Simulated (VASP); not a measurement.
# CsH (Fm-3m) in VASP: a series of runs, part 2 of 2

VASP 6.6.1.

**3. Electric field gradients, PBE (volume scaled by 0.9405, crystal datasets)**

INCAR

```
  ALGO = Normal
  EDIFF = 1E-8
  ENCUT = 520
  GGA = PE
  ISIF = 2
  ISMEAR = -1
  LASPH = True
  LCHARG = False
  LEFG = True
  LREAL = False
  LWAVE = False
  NBANDS = 12
  NELM = 100
  PREC = Accurate
  SIGMA = 0.02
```

KPOINTS

```
k-points
0
Gamma
  8 8 8
```

POSCAR

```
CsH
1.0
    0.0000000000      3.1234741258      3.1234741258
    3.1234741258      0.0000000000      3.1234741258
    3.1234741258      3.1234741258      0.0000000000
Cs H
1 1
Direct
    0.0000000000      0.0000000000      0.0000000000
    0.5000000000      0.5000000000      0.5000000000
```

Potentials or basis: VASP PAW PBE potentials, release 64 (Cs_sv, H).

Launch:

```
> cat potpaw_PBE.64/Cs_sv/POTCAR potpaw_PBE.64/H/POTCAR > POTCAR
> mpirun -np 1 vasp_std > vasp.out
```

OUTCAR:

```text
EDIFF = 1E-8
   ENCUT = 520
   GGA = PE
   ISIF = 2
   ISMEAR = -1
   LASPH = True
   LREAL = False
   NELM = 100
   PREC = Accurate

 ion  position               nearest neighbor table
   1  0.000  0.000  0.000-
   2  0.500  0.500  0.500-

  LATTYP: Found a face centered cubic cell.
 ALAT       =     6.2469482516

  Lattice vectors:

 A1 = (   0.0000000000,   3.1234741258,   3.1234741258)
 A2 = (   3.1234741258,   0.0000000000,   3.1234741258)
 A3 = (   3.1234741258,   3.1234741258,   0.0000000000)

Analysis of symmetry for initial positions (statically):
=====================================================================
 Subroutine PRICEL returns:
 Original cell was already a primitive cell.

 Routine SETGRP: Setting up the symmetry group for a
 face centered cubic supercell.

 Subroutine GETGRP returns: Found 48 space group operations
 (whereof 48 operations were pure point group operations)
 out of a pool of 48 trial point group operations.

The static configuration has the point symmetry O_h .

Analysis of symmetry for dynamics (positions and initial velocities):
=====================================================================
 Subroutine PRICEL returns:
 Original cell was already a primitive cell.

 Routine SETGRP: Setting up the symmetry group for a
 face centered cubic supercell.

 Subroutine GETGRP returns: Found 48 space group operations
 (whereof 48 operations were pure point group operations)
 out of a pool of 48 trial point group operations.

The dynamic configuration has the point symmetry O_h .

 Subroutine INISYM returns: Found 48 space group operations
 (whereof 48 operations are pure point group operations),
 and found     1 'primitive' translations

----------------------------------------------------------------------------------------

                                     Primitive cell

  volume of cell :      60.9458

  direct lattice vectors                    reciprocal lattice vectors
     0.000000000  3.123474126  3.123474126    -0.160078163  0.160078163  0.160078163
     3.123474126  0.000000000  3.123474126     0.160078163 -0.160078163  0.160078163
     3.123474126  3.123474126  0.000000000     0.160078163  0.160078163 -0.160078163

  length of vectors
     4.417259470  4.417259470  4.417259470     0.277263511  0.277263511  0.277263511

  position of ions in fractional coordinates (direct lattice)
     0.000000000  0.000000000  0.000000000
     0.500000000  0.500000000  0.500000000

  ion indices of the primitive-cell ions
   primitive index   ion index
                 1           1
                 2           2

----------------------------------------------------------------------------------------

 KPOINTS: k-points

Automatic generation of k-mesh.
 Grid dimensions read from file:
 generate k-points for:    8    8    8

 Generating k-lattice:

  Cartesian coordinates                     Fractional coordinates (reciprocal lattice)
[... 78 lines left out ...]
   IMIX   =      4    mixing-type and parameters
     AMIX     =   0.40;   BMIX     =  1.00
     AMIX_MAG =   1.60;   BMIX_MAG =  1.00
  volume/ion in A,a.u.               =      30.47       205.64
  Fermi-wavevector in a.u.,A,eV,Ry     =   0.896245  1.693658 10.928958  0.803256
  Thomas-Fermi vector in A             =   2.018679
   LORBIT       =      0    0 simple, 1 ext, 2 COOP (PROOUT), +10 PAW based schemes
   GGA     = PE    functional components
   LHFCALC =     F    Hartree Fock is set to
   AEXX    =    0.0000 exact exchange contribution
   IVDW    =     0    specifies the selected vdW correction
   LEPSILON=     F    determine dielectric tensor
   LRPA    =     F    only Hartree local field effects (RPA)
 non-spin polarized calculation
  energy-cutoff  :      520.00
  volume of cell :       60.95
 maximum number of plane-waves:      1676
 NGX is ok and might be reduce to    36
   NGX = 17   NGY = 17   NGZ = 17

 number of electron      10.0000000 magnetization

 Free energy of the ion-electron system (eV)
  ---------------------------------------------------
  ext. energy  EPLUGINS =         0.00000000
  ---------------------------------------------------
  free energy    TOTEN  =        -4.53395997 eV

  energy without entropy =       -4.53395997  energy(sigma->0) =       -4.53395997

 E-fermi :   0.8598     XC(G=0):  -7.4430

 val. band max:        0.4095712559   @ k =   0.5000   0.0000   0.0000
 cond. band min:       2.6457686496   @ k =   0.5000   0.0000   0.0000
 fundamental gap:      2.2361973936
 Fermi energy:         0.8598377192

 k-point     1 :       0.0000    0.0000    0.0000
  band No.  band energies     occupation
      1     -21.0532      2.00000
      2      -7.4484      2.00000
      3      -7.4484      2.00000
      4      -7.4484      2.00000
      5      -1.4231      2.00000
      6       5.6298      0.00000
      7       5.6298      0.00000
      8       5.6298      0.00000
      9       6.5131      0.00000
     10       7.4978      0.00000
     11       7.4978      0.00000
     12       9.5011      0.00000
[... 331 lines left out ...]
 k-point    24 :      -0.3750    0.2500    0.1250
  band No.  band energies     occupation
      1     -20.9385      2.00000
      2      -8.2854      2.00000
      3      -7.8065      2.00000
      4      -7.6391      2.00000
      5      -0.0481      2.00000
      6       3.4781      0.00000
      7       4.9853      0.00000
      8       5.8419      0.00000
      9       8.0104      0.00000
     10       8.2168      0.00000
     11       9.8103      0.00000
     12      10.0788      0.00000

 [... further k-points ...]

------------------------ aborting loop because EDIFF is reached ----------------------------------------

  FORCE on cell =-STRESS in cart. coord.  units (eV):
  Direction    XX          YY          ZZ          XY          YZ          ZX
  --------------------------------------------------------------------------------------
  -------------------------------------------------------------------------------------
  Total        0.3729554      0.3729554      0.3729554      0.0000000      0.0000000     -0.0000000
  in kB        9.8044611      9.8044611      9.8044611      0.0000000      0.0000000     -0.0000000
  external PRESSURE =       9.8044611 kB  Pullay stress =       0.0000000 kB

 VOLUME and BASIS-vectors are now :
 -----------------------------------------------------------------------------
  energy-cutoff  :      520.00
  volume of cell :       60.95
      direct lattice vectors                 reciprocal lattice vectors
     0.000000000  3.123474126  3.123474126    -0.160078163  0.160078163  0.160078163
     3.123474126  0.000000000  3.123474126     0.160078163 -0.160078163  0.160078163
     3.123474126  3.123474126  0.000000000     0.160078163  0.160078163 -0.160078163

 POSITION                                       TOTAL-FORCE (eV/Angst)
 -----------------------------------------------------------------------------------
      0.00000      0.00000      0.00000         0.000000      0.000000      0.000000
      3.12347      3.12347      3.12347         0.000000      0.000000     -0.000000
 -----------------------------------------------------------------------------------
    total drift:                               -0.000000      0.000000      0.000000

  FREE ENERGIE OF THE ION-ELECTRON SYSTEM (eV)
  ---------------------------------------------------
  free  energy   TOTEN  =        -4.5339599675 eV

  energy  without entropy=       -4.5339599675  energy(sigma->0) =       -4.53395997

 Electric field gradients (V/A^2)
---------------------------------------------------------------------
 ion       V_xx      V_yy      V_zz      V_xy      V_xz      V_yz
---------------------------------------------------------------------
   1      -0.000    -0.000    -0.000    -0.000    -0.000    -0.000
   2       0.000    -0.000     0.000     0.001     0.001     0.001
---------------------------------------------------------------------

 Electric field gradients after diagonalization (V/A^2)
 (convention: |V_zz| > |V_xx| > |V_yy|)
----------------------------------------------------------------------
 ion       V_xx      V_yy      V_zz     asymmetry (V_yy - V_xx)/ V_zz
----------------------------------------------------------------------
   1       0.000     0.000    -0.001       0.000
   2      -0.001    -0.001     0.002       0.000
----------------------------------------------------------------------

           NMR quadrupolar parameters

 Cq : quadrupolar parameter    Cq=e*Q*V_zz/h
 eta: asymmetry parameters     (V_yy - V_xx)/ V_zz
 Q  : nuclear electric quadrupole moment in mb (millibarn)
----------------------------------------------------------------------
 ion       Cq(MHz)       eta       Q (mb)
----------------------------------------------------------------------
   1      -0.000       0.000       1.000
   2       0.000       0.000       1.000
----------------------------------------------------------------------
```

OSZICAR:

```text
N       E                     dE             d eps       ncg     rms          rms(c)
DAV:   1     0.439526758154E+02    0.43953E+02   -0.41084E+03   696   0.688E+02
DAV:   2    -0.174892707916E+01   -0.45702E+02   -0.42705E+02   904   0.112E+02
DAV:   3    -0.536139864818E+01   -0.36125E+01   -0.36060E+01   888   0.342E+01
DAV:   4    -0.539149268040E+01   -0.30094E-01   -0.30092E-01   808   0.354E+00
DAV:   5    -0.539160621178E+01   -0.11353E-03   -0.11353E-03   888   0.221E-01    0.384E+00
DAV:   6    -0.466250506758E+01    0.72910E+00   -0.55293E-01   804   0.302E+00    0.163E+00
DAV:   7    -0.451288782301E+01    0.14962E+00   -0.65850E-01   792   0.287E+00    0.674E-01
DAV:   8    -0.454355070574E+01   -0.30663E-01   -0.80490E-02   788   0.122E+00    0.450E-01
DAV:   9    -0.453359268457E+01    0.99580E-02   -0.18500E-02   788   0.608E-01    0.373E-02
DAV:  10    -0.453387219666E+01   -0.27951E-03   -0.27770E-03   736   0.209E-01    0.263E-02
DAV:  11    -0.453399042721E+01   -0.11823E-03   -0.29490E-04   780   0.817E-02    0.291E-02
DAV:  12    -0.453395818806E+01    0.32239E-04   -0.90946E-05   784   0.459E-02    0.148E-03
DAV:  13    -0.453395963966E+01   -0.14516E-05   -0.83789E-06   816   0.129E-02    0.116E-03
DAV:  14    -0.453395997773E+01   -0.33807E-06   -0.10558E-07   844   0.202E-03    0.733E-04
DAV:  15    -0.453395995207E+01    0.25657E-07   -0.56384E-09   776   0.401E-04    0.540E-04
DAV:  16    -0.453395996555E+01   -0.13479E-07   -0.58805E-09   452   0.340E-04    0.166E-04
DAV:  17    -0.453395996752E+01   -0.19686E-08   -0.85142E-10   368   0.162E-04
   1 F= -.45339600E+01 E0= -.45339600E+01  d E =-.122690E-11
```

Wall time 26 s (1 thread of Intel Xeon Platinum 8259CL at 2.50GHz (Skylake/Cascade Lake), shared host); peak memory 0.2 GiB.

Results:

* Free energy: -4.5340 eV
* Pressure: 1.0 GPa
* Band gap on the k mesh: 2.24 eV, direct

Electric field gradients, principal values (V/Å²):
```tsv
atom	Vxx	Vyy	Vzz
1 Cs	0.000	0.000	-0.001
2 H	-0.001	-0.001	0.002
```

Caveat: spin-orbit coupling is left out, which moves the levels of the heavy elements. A k mesh can miss the band edges.
